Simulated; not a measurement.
**TaNi$_{3}$ (I4/mmm): electronic heat capacity and spin susceptibility from the density of states**

The calculation used an electronic-structure code, DFT PBEsol, scalar-relativistic, plane waves, PAW.

Plane waves to 420 eV, a k mesh through Γ of 16×16×16 on the computed 4-atom cell and Gaussian smearing (0.10 eV); no spin polarisation.

Relaxed cell: I4/mmm, a = 3.589 Å, b = 3.589 Å, c = 7.391 Å, α = 90.00°, β = 90.00°, γ = 90.00°, 4 atoms in the primitive cell. Whether it is the stable form of this composition wasn't checked.

The density of states at the Fermi level is 1.529 states/eV in the cell of 4 atoms (1 formula unit; both spins, tetrahedra on a 24×24×24 mesh).

Q: What Sommerfeld coefficient and Pauli susceptibility does this give?

A: Per formula unit N(E_F) = 1.529 states/eV. γ = (π²/3) k_B² N(E_F) N_A = 2.357 mJ/(mol K²) per state/eV, so γ = 3.6 mJ/(mol K²), a mole of formula units. χ_P = μ_B² N(E_F) N_A = 3.23×10⁻⁵ emu/mol per state/eV gives 4.9×10⁻⁵ emu/mol. This is the bare band result: a measured γ of the same phase is as a rule larger by a factor 1 + λ from phonons and spin fluctuations, the spin part of χ is larger by the Stoner factor, and a measured χ also holds orbital and core terms. N(E_F) at one energy is sensitive to the mesh where the density of states has sharp peaks.

Spin-orbit coupling is left out, which matters for the bands of heavy elements.

A ferromagnetic start lost its moments in a first run, so spin was left out; other magnetic orders weren't tried.

A run of the PBEsol single point behind this (4 atoms in its input) took 3.1 min on one thread of Arm Neoverse V1, with a peak memory of 1.3 GiB. Command: `dft run input.yaml --threads 1 --pin off --max-ram 2560MiB --backend cpu --events-out ev --progress --plain --runs-dir out`. The host was shared, so the time is rough. The program was a development build.
